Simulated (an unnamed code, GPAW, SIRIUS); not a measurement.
# AlRh: 3 runs at one level of theory

```xyz
2
Lattice="2.9773 0.0000 0.0000 0.0000 2.9773 0.0000 0.0000 0.0000 2.9773" Properties=species:S:1:pos:R:3 pbc="T T T"
Rh    1.4887    1.4887    1.4887
Al    0.0000    0.0000    0.0000
```

The cell comes from a database or a generator and needn't be the stable form of this composition.

Alike in all runs: task single point; functional PBEsol; k mesh 9 × 9 × 9; occupations fermi-dirac, width 0.05 eV; no spin polarisation; no spin-orbit coupling. Pressure is positive in compression and, in plane waves, holds the error of the finite cutoff.

```json
{"program and potentials": "unnamed code, all-electron LAPW, scalar-relativistic", "plane-wave cutoff (eV)": "-", "notes": "-", "pressure (GPa)": "-1.21"}
{"program and potentials": "GPAW, PAW data sets generated for this functional", "plane-wave cutoff (eV)": "600", "notes": "9 valence electrons an atom on average", "pressure (GPa)": "0.72"}
{"program and potentials": "SIRIUS, PseudoDojo 0.4.1 PBEsol standard (scalar relativistic)", "plane-wave cutoff (eV)": "1202", "notes": "10 valence electrons an atom on average", "pressure (GPa)": "-1.16"}
```

The pressure spans -1.21 (unnamed code, all-electron LAPW, scalar-relativistic) to 0.72 GPa (GPAW, PAW data sets generated for this functional), with all-electron results at -1.21.

The functional is the same throughout but for its coding, so the spread measures potentials, basis and numerics; runs on potential files found faulty are left out.

The all-electron run and SIRIUS agree closely, at -1.21 and -1.16 GPa, and both put the cell under slight tension, so at this level of theory the cubic lattice would relax to a somewhat smaller volume. GPAW gives 0.72 GPa and would expand it instead. The direction of the relaxation therefore depends on the potential, although the strain involved should be small in so stiff an intermetallic.

That stiffness is typical of transition-metal aluminides with the CsCl structure, where hybridisation between the Rh 4d and Al 3s and 3p states adds a directional, covalent part to the metallic bonding. The smaller valence count in GPAW suggests that more of the Rh semicore is frozen, which may contribute to its offset, as may other details of the PAW data sets.

The close match between SIRIUS and the all-electron result supports the pseudopotentials for the equation of state near this volume, but agreement at a single volume doesn't establish that the compressibility is equally well reproduced.

Wall time with 2 atoms in the input: PBEsol single point in the unnamed code, 5.6 s on one thread of Arm Neoverse V2. The hosts were shared, and the unnamed code was a development build.
